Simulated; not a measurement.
SiRu:

```
Ru Si
1.0
     2.91612    0.00000    0.00000
     0.00000    2.91612    0.00000
     0.00000    0.00000    2.91612
Ru Si
1 1
Direct
  0.00000 0.00000 0.00000
  0.50000 0.50000 0.50000
```

The cell comes from a database or a generator and needn't be the stable form of this composition.

Base run:

```yaml
Program: an electronic-structure code
Functional: LDA
Potentials_or_basis: all-electron LAPW, scalar-relativistic
Cutoff: 250 eV (chosen from the basis error)
Basis_error_allowed: 0.001 eV/atom
k_mesh: 9 × 9 × 9
Occupations: fermi-dirac, width 0.05 eV
Spin: no spin polarisation
```

Its results: pressure -6.1 GPa.

Question: The run is repeated on the same cell with these changes: functional from LDA to r2SCAN. What comes out?

Answer: Pressure -0.3 GPa.

Wall time of the runs with 2 atoms in the input: LDA band structure, 8.7 s; r2SCAN band structure, 12 s. They ran on one thread of Arm Neoverse V1. This isn't a like-for-like benchmark. The hosts were shared, and the program was a development build.
